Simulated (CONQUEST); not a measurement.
Runs of CONQUEST 1.3 on KCl (Sylvite). Symmetry: Fm-3m, No. 225, cubic system. Conventional cell: a = 6.293 Å, b = 6.293 Å, c = 6.293 Å, α = 90.00°, β = 90.00°, γ = 90.00°. K (site symmetry m-3m) has 6 Cl at 3.15 Å as nearest neighbours. Cl (site symmetry m-3m) is surrounded by 6 K at 3.15 Å. 

```tsv
task	level	potentials or basis	spin	cell	k mesh	smearing	other keys	gap on the mesh (eV)	pressure (GPa)	moment (μB)
single point	PBE	PseudoDojo NC PBE, SZ, grid cutoff 100 Ha	collinear, antiferromagnetic start	volume scaled by 1.08	4 × 4 × 3	fermi-dirac 0.1 eV	-	3.93	-1.1	0.00
single point	PBE	PseudoDojo NC PBE, DZP, grid cutoff 120 Ha	off	as given	6 × 6 × 4	fermi-dirac 0.05 eV	-	(b)	0.8	-
single point	PBEsol	PseudoDojo NC PBEsol, DZP, grid cutoff 120 Ha	collinear, antiferromagnetic start	as given	5 × 5 × 4	methfessel-paxton of order 1 0.2 eV	General.NeutralAtomProjector = T; SC.LateStageReset = 10	5.43	0.2	0.00
single point	revPBE	PseudoDojo NC PBEsol, SZ, grid cutoff 250 Ha	off	as given	5 × 5 × 4	methfessel-paxton of order 1 0.05 eV	General.PartitionMethod = Hilbert; IO.Iprint = 1; …	(c)	(a)	-
band structure	PBEsol	PseudoDojo NC PBEsol, DZP, grid cutoff 120 Ha	collinear, antiferromagnetic start	as given	5 × 5 × 4	methfessel-paxton of order 1 0.2 eV	General.NeutralAtomProjector = T; SC.LateStageReset = 10	-	-	0.00
```

Problem. Fill in the values left out.

Solution. (a) 1.7; (b) 5.26; (c) 4.64.

Caveats: the basis of atomic orbitals isn't converged, which shifts pressures, moduli and gaps; the box holds several primitive cells, so bands are folded and the points are those of the box's own zone (some runs); the atomic basis is small (some runs); the run breaks the cell's symmetry a little (some runs); an odd mesh through Γ misses points on the zone boundary, where band edges often lie (some runs); the potentials were made for another functional, which shifts forces and pressure (some runs).

Wall time of the runs: PBEsol band structure, 56 s; PBE single point (2 runs), 30 to 84 s each; revPBE single point, 58 s; PBEsol single point, 4 min. They ran on one thread of Intel Xeon Platinum 8259CL (Skylake/Cascade Lake) or Intel Xeon Platinum 8488C (Sapphire Rapids). Launch command of the longest: `Conquest`. This isn't a like-for-like benchmark. The hosts were shared with other jobs.
